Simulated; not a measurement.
**NbRu: properties at the relaxed cell**

An exercise on one series of results from a longer session: the logs are not shown, and one member is left open.

Method: DFT r2SCAN, scalar-relativistic, plane waves, PAW.

1 further run of the same task is left out (set aside as unsound or not needed).

## The system as given

It takes space group Pm-3m (No. 221, cubic). Conventional cell: a = 3.159 Å, b = 3.159 Å, c = 3.159 Å, α = 90.00°, β = 90.00°, γ = 90.00°. Around Nb (site symmetry m-3m) lie 8 Ru at 2.74 Å. Around Ru (site symmetry m-3m) lie 8 Nb at 2.74 Å.

Structure file:

```cif
data_structure
_symmetry_space_group_name_H-M 'P 1'
_symmetry_Int_Tables_number 1
_cell_length_a 3.1587
_cell_length_b 3.1587
_cell_length_c 3.1587
_cell_angle_alpha 90.000
_cell_angle_beta 90.000
_cell_angle_gamma 90.000
_cell_volume 31.52
loop_
_atom_site_label
_atom_site_type_symbol
_atom_site_fract_x
_atom_site_fract_y
_atom_site_fract_z
_atom_site_occupancy
Nb1 Nb 0.00000 0.00000 0.00000 1
Ru1 Ru 0.50000 0.50000 0.50000 1
```

It is the result of an earlier relaxation at this level (volume 15.76 Å³/atom; gap on the mesh: none (metal)).

The first run:

Contents of input.yaml:

```yaml
crystal:
  lattice:
    - [3.1586831082, 0.0, 0.0]
    - [0.0, 3.1586831082, 0.0]
    - [0.0, 0.0, 3.1586831082]
  atoms:
    - { symbol: Nb, position: [0.0, 0.0, 0.0] }
    - { symbol: Ru, position: [0.5, 0.5, 0.5] }
basis:
  ecutwfc: 500
kpoints:
  mp_grid: { grid: [14, 14, 14] }
  band_path:
    path:
      - [[0.0, 0.0, 0.0], [0.0, 0.5, 0.0], [0.5, 0.5, 0.0], [0.0, 0.0, 0.0], [0.5, 0.5, 0.5], [0.0, 0.5, 0.0]]
      - [[0.5, 0.5, 0.5], [0.5, 0.5, 0.0]]
    npoints: 14
hamiltonian:
  xc: r2scan
scf:
  occupations: { method: gaussian, width: 0.1 }
  n_extra_bands: 6
output:
  forces: true
  stress: true
  eigenvalues: true
  populations: true
  dos: { projected: true, de: 0.02, nscf_kmesh: { grid: [21, 21, 21] } }
  bader: true
  write_density: true
  write_potential: true
  elf: true
  volumetric_format: npy
```

Command:

```sh
$ dft run input.yaml --threads 1 --pin off --max-ram 2560MiB --backend cpu --events-out ev --progress --plain --runs-dir out
```

Among the steps run: Bands, states and charges; The cell as listed, for comparison; The cell scaled to 0.97 of its volume; Volume × 1.03; The cell scaled to 0.94 of its volume; Volume × 1.06; Point at V/V0 = 0.91; Volume × 1.10; The cell scaled to 0.88 of its volume.

One table of the session follows, with a row left open; its other results are not shown here.

It belongs to the step «Equation of state». 

```
volume (Å³/atom)  energy above the lowest point (meV/atom)  pressure (GPa)
          13.867                                     218.1           41.46
          14.339                                         ?               ?
          14.812                                      48.4           17.48
          15.285                                      11.3            8.04
          15.758                                       0.0           -0.02
          16.230                                      10.7           -6.89
          16.703                                      40.2          -12.75
          17.333                                     103.9          -19.23
```

Q: Estimate the row for volume (Å³/atom) = 14.339 from the others.

Worked estimate for «energy above the lowest point (meV/atom)». A straight line through the neighbours (13.867, 218.1) and (14.812, 48.4) gives 218.1 + (48.4 − 218.1) × (14.339 − 13.867) / (14.812 − 13.867) = 133.3; a parabola fitted to 3 rows on both sides gives 117.4.

As computed: energy above the lowest point (meV/atom): 115.6; pressure (GPa): 28.51. In «energy above the lowest point (meV/atom)» the line misses by +17.7 and the parabola by +1.8.

Wall-clock times with 2 atoms in the input, where recorded: r2SCAN single point (9 runs), 8.5 to 33 s each; r2SCAN cell relaxation, 50 s. They ran on one thread of Arm Neoverse V1 or Intel Xeon at 2.5 GHz (Skylake/Cascade Lake). The times give a sense of scale, and aren't a controlled comparison. The hosts were shared, so the times are rough. The program was a development build.
